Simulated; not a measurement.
## Convergence of YOF with the k-point mesh

Level of theory: DFT PBE, scalar-relativistic, plane waves, PAW.

```
Y O F
1.0
     3.83227    0.00000    0.00000
     0.00000    3.83227    0.00000
     0.00000    0.00000    5.44666
Y O F
2 2 2
Direct
  0.50000 0.00000 0.71148
  0.00000 0.50000 0.28852
  0.00000 0.00000 0.50000
  0.50000 0.50000 0.50000
  0.50000 0.50000 0.00000
  0.00000 0.00000 0.00000
```

* plane-wave cutoff: 420 eV
* occupation rule: Gaussian smearing, 0.02 eV
* spin treatment: unpolarised

The atoms are held and the k-point mesh is swept. Energies are extrapolated to zero smearing and count from the reference run, 8×8×6. The cell isn't necessarily relaxed at this level. The meshes are Γ-centred. Pressure is positive in compression.

Times are rough; the reference took 7.7 s on 1 thread of Intel(R) Xeon(R) Processor @ 2.70GHz (shared host), peak memory 0.42 GiB.

Task: One run gave ΔE = 95.4 meV/atom and P = 4.42 GPa. Which k-point mesh did it use, of 1×1×1, 2×2×1, 2×2×2, 4×4×2, 4×4×4, 6×6×4?

Result: 2×2×1. All runs:

| mesh | ΔE (meV/atom) | P (GPa) | largest change of a force component (eV/Å) | gap on mesh (eV) | irreducible points | wall time (s) |
| --- | --- | --- | --- | --- | --- | --- |
| 1×1×1 | -70.8 | -3.46 | 0.801 | 5.604 | 1 | 0.82 |
| 2×2×1 | 95.4 | 4.42 | 0.024 | 5.294 | 3 | 1.2 |
| 2×2×2 | 30.8 | 3.88 | 0.000 | 5.184 | 6 | 1.3 |
| 4×4×2 | 1.03 | 3.04 | 0.004 | 5.115 | 12 | 2.2 |
| 4×4×4 | 0.03 | 3.02 | 0.000 | 5.115 | 18 | 2.8 |
| 6×6×4 | -0.03 | 3.02 | 0.000 | 5.147 | 30 | 4.7 |
| 8×8×6 | 0.00 | 3.02 | 0.000 | 5.116 | 60 | 7.7 |